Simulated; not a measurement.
# YbSiAu, relaxation

Launch command:

```bash
dft run input.yaml --threads 2 --pin off --max-ram 4096MiB --backend cpu --events-out ev --progress --plain --runs-dir out
```

Input:

```yaml
crystal:
  lattice:
    - [-2.20650774, 3.52429017, 3.79979]
    - [2.20650774, -3.52429017, 3.79979]
    - [2.20650774, 3.52429017, -3.79979]
  atoms:
    - { symbol: Si, position: [0.656, 0.341, 0.315] }
    - { symbol: Si, position: [0.026, 0.341, 0.685] }
    - { symbol: Au, position: [0.2275, 0.0057, 0.2218] }
    - { symbol: Au, position: [0.7839, 0.0057, 0.7782] }
    - { symbol: Yb, position: [0.6371, 0.6371, 0.0] }
    - { symbol: Yb, position: [0.2077, 0.7077, 0.5] }
kpoints:
  mp_grid: { grid: [5, 5, 5], shift: [0, 0, 0] }
magnetization:
  spin_polarized: true
scf:
  occupations: { method: fermi_dirac }
  lower_state_search: "off"
hamiltonian:
  pseudopotentials: { kind: paw }
  xc: r2scan
basis:
  ecutwfc: 500
  fft_grid_basis: typed
relax:
  max_steps: 80
  cell: { p_target: 0.0 }
  f_tol: 0.03
output:
  forces: true
  stress: true
  eigenvalues: true
  bader: true
  populations: true
  elf: true
  write_potential: true
  volumetric_format: npy
  dos:
    e_range: [-12, 8]
    de: 0.05
    projected: { site_lists: { Au: [Au], Si: [Si], Yb: [Yb] } }
  write_density: true
checkpoint:
  read: saved_state
```

Origin of the cell: a database entry, scaled a little.

The smearing width isn't typed, so it takes its default of 0.1 eV.

The saved state is a converged single point of the same cell.

Output (shortened):

```
SCF iter   1: F=-55221.766766 eV  HF=-55221.747355 eV  Δρ=8.46e-4  dr2=1.58e-3  dr2_τ=1.52e-3  dr2_m=0.00e0  M=0.000 μB ∫|m|=0.000 μB
SCF iter   2: F=-55221.735096 eV  HF=-55221.768472 eV  Δρ=2.33e-3  dr2=2.60e-2  dr2_τ=6.80e-5  dr2_m=0.00e0  M=0.000 μB ∫|m|=0.000 μB  recentre
SCF iter   3: F=-55221.767943 eV  HF=-55221.767073 eV  Δρ=7.46e-4  dr2=1.43e-3  dr2_τ=8.87e-5  dr2_m=0.00e0  M=0.000 μB ∫|m|=0.000 μB
SCF iter   4: F=-55221.769083 eV  HF=-55221.767537 eV  Δρ=5.63e-4  dr2=4.41e-4  dr2_τ=7.17e-5  dr2_m=0.00e0  M=0.000 μB ∫|m|=0.000 μB
SCF iter   5: F=-55221.769314 eV  HF=-55221.768275 eV  Δρ=4.23e-4  dr2=2.38e-4  dr2_τ=4.27e-5  dr2_m=0.00e0  M=0.000 μB ∫|m|=0.000 μB
SCF iter   6: F=-55221.769368 eV  HF=-55221.769092 eV  Δρ=2.54e-4  dr2=1.32e-4  dr2_τ=1.19e-5  dr2_m=0.00e0  M=0.000 μB ∫|m|=0.000 μB
[… 3 lines left out …]
SCF iter  10: F=-55221.769288 eV  HF=-55221.769302 eV  Δρ=5.64e-5  dr2=1.34e-5  dr2_τ=9.47e-8  dr2_m=0.00e0  M=0.000 μB ∫|m|=0.000 μB
SCF iter  11: F=-55221.769298 eV  HF=-55221.769304 eV  Δρ=4.03e-5  dr2=7.40e-6  dr2_τ=3.98e-8  dr2_m=0.00e0  M=0.000 μB ∫|m|=0.000 μB
SCF iter  12: F=-55221.769260 eV  HF=-55221.769306 eV  Δρ=8.06e-5  dr2=3.32e-5  dr2_τ=7.68e-9  dr2_m=0.00e0  M=0.000 μB ∫|m|=0.000 μB  recentre
SCF iter  13: F=-55221.769304 eV  HF=-55221.769305 eV  Δρ=1.14e-5  dr2=7.07e-7  dr2_τ=1.26e-9  dr2_m=0.00e0  M=0.000 μB ∫|m|=0.000 μB
SCF iter  14: F=-55221.769305 eV  HF=-55221.769305 eV  Δρ=1.03e-5  dr2=5.58e-7  dr2_τ=2.78e-10  dr2_m=0.00e0  M=0.000 μB ∫|m|=0.000 μB
SCF iter  15: F=-55221.769305 eV  HF=-55221.769305 eV  Δρ=4.09e-6  dr2=6.64e-8  dr2_τ=2.27e-10  dr2_m=0.00e0  M=0.000 μB ∫|m|=0.000 μB
relax step   1: F+E_penalty+E_count = -55221.769305 eV  Δ(F+E_penalty+E_count) = +0.000e0 eV  max|allowed force component| = 1.690e-1 eV/Å  Δτ_max = 0.0000 Å  P = -0.872 GPa  Ω = 118.194 Å³ […]
relax step   2: F+E_penalty+E_count = -55221.779240 eV  Δ(F+E_penalty+E_count) = -9.934e-3 eV  max|allowed force component| = 4.082e-2 eV/Å  Δτ_max = 0.0198 Å  P = +0.503 GPa  Ω = 116.674 Å³ […]
relax step   3: F+E_penalty+E_count = -55221.780600 eV  Δ(F+E_penalty+E_count) = -1.361e-3 eV  max|allowed force component| = 1.661e-2 eV/Å  Δτ_max = 0.0035 Å  P = +0.014 GPa  Ω = 117.232 Å³ […]
relax step   4: F+E_penalty+E_count = -55221.780704 eV  Δ(F+E_penalty+E_count) = -1.041e-4 eV  max|allowed force component| = 2.732e-3 eV/Å  Δτ_max = 0.0014 Å  P = -0.001 GPa  Ω = 117.227 Å³ […]
relax step   5: F+E_penalty+E_count = -55221.780503 eV  Δ(F+E_penalty+E_count) = +2.009e-4 eV  max|allowed force component| = 2.816e-3 eV/Å  Δτ_max = 0.0000 Å  P = -0.003 GPa  Ω = 117.227 Å³  stress off target by 1.33e-2 GPa […]
SCF 5 converged in 11 iterations: F = -55221.780503 eV  dr2 = 3.69e-11
basis re-selected at this cell: Δ(F+E_penalty+E_count) = +2.009e-4 eV, ΔP = -0.001 GPa vs the last step (what re-selecting the basis moved, of the pressure what is left beyond the Pulay corre […]
SCF converged after 11 iterations
Magnetization: 0.0000 μB (47.0000 up, 47.0000 down)
Absolute magnetization: 0.0000 μB (∫|ρ↑−ρ↓|)
Spin contamination: 0.0000 ħ² per cell (⟨S²⟩ above its minimum at these occupations)
Per-site moments (μB) at R_I (Å): [(0.0, 1.054550), (0.0, 1.054550), (0.0, 1.054550), (0.0, 1.054550), (0.0, 1.225672), (0.0, 1.235828)]
Free energy (F): -55221.780503 eV
Harris-Foulkes:  -55221.780503 eV  (|F-HF|=7.28e-11)
Internal energy: -55221.566915 eV  (E = F + TS)
E sigma→0 (E₀):  -55221.673709 eV
Entropy (-TS):   -0.213588 eV (-35.598 meV/atom)
Fermi energy:    15.493290 eV
--- Per-component energies (eV) ---
  E_band       = -405.383184
  E_kinetic    = 2011.715578
  E_local      = -16407.127603  (includes V_loc(G=0)·N_el)
  E_nonlocal   = 1266.679431
  E_hartree    = 7164.417319
  E_xc         = -869.738112
  E_vxc        = -1185.891674  (∫ρ·V_xc dr)
  E_paw        = -35214.872124  (= ΣΔE_a)
  E_vpaw       = -495.364870  (= ΣTr[D̂ρ^β])
  E_aug_tail   = 0.001465  (compensation charges beyond the density's cutoff)
  E_vtau       = 75.769080  (kinetic-family band-sum trace: ∫τ·v_τ [+ j·A + Jᵃ·Aᵃ] dr)
  E_ewald      = -13173.835769
  E_core_change = 1.192899  (= ΣΔE_core)
  E_smearing   = -0.213588  (= −TS)
  Σ components = -55221.780503   (vs F -55221.780503, Δ=0.00e0)
--- Forces (eV/Å), atoms counted from 1 ---
  atom   1  Si    -0.000000     0.001476    -0.000847
  atom   2  Si     0.000000    -0.001476    -0.000847
  atom   3  Au     0.000000     0.001920     0.002816
  atom   4  Au     0.000000    -0.001920     0.002816
  atom   5  Yb    -0.000000     0.000000    -0.002166
  atom   6  Yb    -0.000000     0.000000    -0.001772
  max |Σ_I F_I| component: 1.10e-6 eV/Å
--- Stress (GPa, compression-positive) ---
        0.005488      -0.000000       0.000000
       -0.000000      -0.013311      -0.000000
        0.000000      -0.000000      -0.000114
  P = ⅓ Tr σ = -0.0026 GPa (-0.026 kbar)
--- Relaxed structure (4 steps of the walk, 4 accepted, 1 SCFs on fresh bases) ---
  F+E_penalty+E_count = -55221.780503 eV   max|allowed force component| = 2.816e-3 eV/Å   (the final SCF, on the basis selected at the relaxed cell)
  cell:  # Å, volume = 117.2267 Å³
    - [-2.196290, 3.533709, 3.776123]
    - [2.196290, -3.533709, 3.776123]
    - [2.196290, 3.533709, -3.776123]
  atoms:
    - { symbol: Si, position: [0.655696, 0.338683, 0.317014] }
    - { symbol: Si, position: [0.021669, 0.338683, 0.682986] }
    - { symbol: Au, position: [0.230185, 0.008003, 0.222182] }
    - { symbol: Au, position: [0.785821, 0.008003, 0.777818] }
    - { symbol: Yb, position: [0.636453, 0.636453, 0.0] }
    - { symbol: Yb, position: [0.208375, 0.708375, 0.5] }
--- Löwdin populations: 6 sites ---
  site symbol       q [e]    m [muB]
     0     Si      4.2000     0.0000
     1     Si      4.2000     0.0000
     2     Au     18.2783     0.0000
     3     Au     18.2783     0.0000
     4     Yb     24.3435     0.0000
     5     Yb     24.2533     0.0000
  spilling = 0.004751 (of n_electrons = 94.000000)
--- Bader charges: 6 sites ---
  site symbol  charge [e]  shift [e]    m [muB]
     0     Si     -0.1718     0.0004     0.0000
     1     Si     -0.1718     0.0004     0.0000
     2     Au     -1.2797     0.0004     0.0000
     3     Au     -1.2797     0.0004     0.0000
     4     Yb      1.4380     0.0000     0.0000
     5     Yb      1.4649     0.0000     0.0000
  estimated error of the sums over rays = 6.9e-4 e
```

Before:

Space group Imm2 (No. 44); the run's cell has a = 5.633 Å, b = 5.633 Å, c = 5.633 Å, α = 133.88°, β = 102.54°, γ = 95.16°. Shortest distances: Au–Si 2.55 Å, Si–Si 2.61 Å, Si–Yb 3.00 Å, Au–Yb 3.00 Å, Au–Au 3.13 Å, Yb–Yb 3.56 Å.

After:

Space group Imm2 (No. 44); the run's cell has a = 5.619 Å, b = 5.619 Å, c = 5.619 Å, α = 133.98°, β = 102.06°, γ = 95.55°. Shortest distances: Au–Si 2.56 Å, Si–Si 2.59 Å, Si–Yb 2.97 Å, Au–Yb 3.00 Å, Au–Au 3.14 Å, Yb–Yb 3.58 Å.

- Free energy lowered by: 1.9 meV/atom
- Volume change: -0.82 %
- Final pressure: 0.00 GPa
- Relaxation steps listed: 5
- Formation energy (elements under the same functional, gases as molecules, uncorrected): -0.809 eV/atom
- Gap on the mesh: none (metal)

Caveats: f shells without a U or exact exchange are poorly placed; no spin-orbit coupling, though heavy elements are present; spin is on but no moment was typed; the k mesh is coarse if the cell is a metal; the relaxation held the start's symmetry, so the end may be a saddle point.

The run took 3.3 min on 2 threads of Arm Neoverse V2, on a shared host, peak memory 0.95 GiB, from a saved density.
